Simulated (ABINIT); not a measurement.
Runs of ABINIT 10.8.3 (patched build) on CeO2. Symmetry: Fm-3m, No. 225, cubic system. Conventional cell: a = 5.407 Å, b = 5.407 Å, c = 5.407 Å, α = 90.00°, β = 90.00°, γ = 90.00°. Ce (site symmetry m-3m) has 8 O at 2.34 Å as nearest neighbours. O (site symmetry -43m) has 4 Ce at 2.34 Å as nearest neighbours. 

```csv
task,level,potentials or basis,k mesh,cutoff (eV),fine-grid cutoff,mesh quality,gap on the mesh (eV),pressure (GPa),moment (μB),V0 of scaled cells (Å³/atom),B0 (GPa)
single point,LDA,JTH PAW LDA v2.0,7 × 7 × 7,680,1278.94 eV,not flagged,(c),-2.3,0.00,-,-
single point,PBE,JTH PAW PBE v2.0,7 × 7 × 7,680,1278.94 eV,not flagged,1.98,(d),0.00,-,-
band structure,r2SCAN,JTH PAW PBE v2.0,8 × 8 × 8,762,1360.57 eV,not flagged,2.21,-,0.00,-,-
single point,PBEsol,JTH PAW PBE v2.0,4 × 4 × 4,680,1278.94 eV,coarse,1.95,2.0,0.00,-,-
equation of state,LDA,JTH PAW LDA v2.0,9 × 9 × 9,626,1224.51 eV,not flagged,-,-,-,13.05,(b)
single point,PBEsol,JTH PAW PBE v2.0,9 × 9 × 9,626,1224.51 eV,not flagged,2.02,2.3,0.00,-,-
equation of state,PBEsol,JTH PAW PBE v2.0,9 × 9 × 9,626,1224.51 eV,not flagged,-,-,-,13.34,191
single point,LDA,JTH PAW LDA v2.0,4 × 4 × 4,680,1278.94 eV,coarse,1.91,-2.3,0.00,-,-
band structure,PBE,JTH PAW PBE v2.0,9 × 9 × 9,626,1224.51 eV,not flagged,2.02,(a),0.00,-,-
single point,LDA,JTH PAW LDA v2.0,5 × 5 × 5,680,1278.94 eV,not flagged,2.06,-2.3,0.00,-,-
single point,PBEsol,JTH PAW PBE v2.0,7 × 7 × 7,680,1278.94 eV,not flagged,1.98,2.0,0.00,-,-
band structure,LDA,JTH PAW LDA v2.0,9 × 9 × 9,626,1224.51 eV,not flagged,1.98,-2.0,0.00,-,-
```

Alike in all rows: spin collinear, ferromagnetic start; cell as given; smearing fermi-dirac 0.05 eV.

Task: Estimate the missing entries.

Result: (a) 9.0; (b) 204; (c) 1.94; (d) 8.8.

Caveats: some runs use coarse meshes; the magnetic or orbital state may not be the lowest; spin-orbit coupling is left out, which moves the levels of the heavy elements; without U or exact exchange the f levels are misplaced, which can shift volumes; small starting moments can end in a higher magnetic state in this program (some runs); an odd mesh through Γ misses points on the zone boundary, where band edges often lie (some runs); the PAW data sets were made with another functional, which shifts forces and pressure a little (some runs); pressures at fixed basis lie under the slope of the energies (some runs).

A k mesh can miss the band edges, and the runs leave out spin-orbit coupling on Ce.

Not every run made on this cell is shown here.

Time and hardware: 12 timed runs behind this (inputs of 3 atoms) needed 40 s to 7.2 min of wall time each (median 2.9 min), on 1 to 4 threads or MPI ranks of various AMD EPYC, Arm Neoverse and Intel Xeon processors. For example: LDA band structure, 88 s on 4 MPI ranks; LDA single point (3 runs), 67 s to 3.3 min each on one thread; PBEsol single point (3 runs), 40 s to 4.6 min each on 1 to 4 threads or MPI ranks; PBE single point, 3.4 min on one thread; LDA equation of state, 5.6 min on 4 MPI ranks; r2SCAN band structure, 7.2 min on 4 MPI ranks. Launch command of the longest: `mpirun --bind-to none -np 4 abinit run.abi > log 2>&1`. This isn't a like-for-like benchmark. The hosts were shared, so the times are rough.
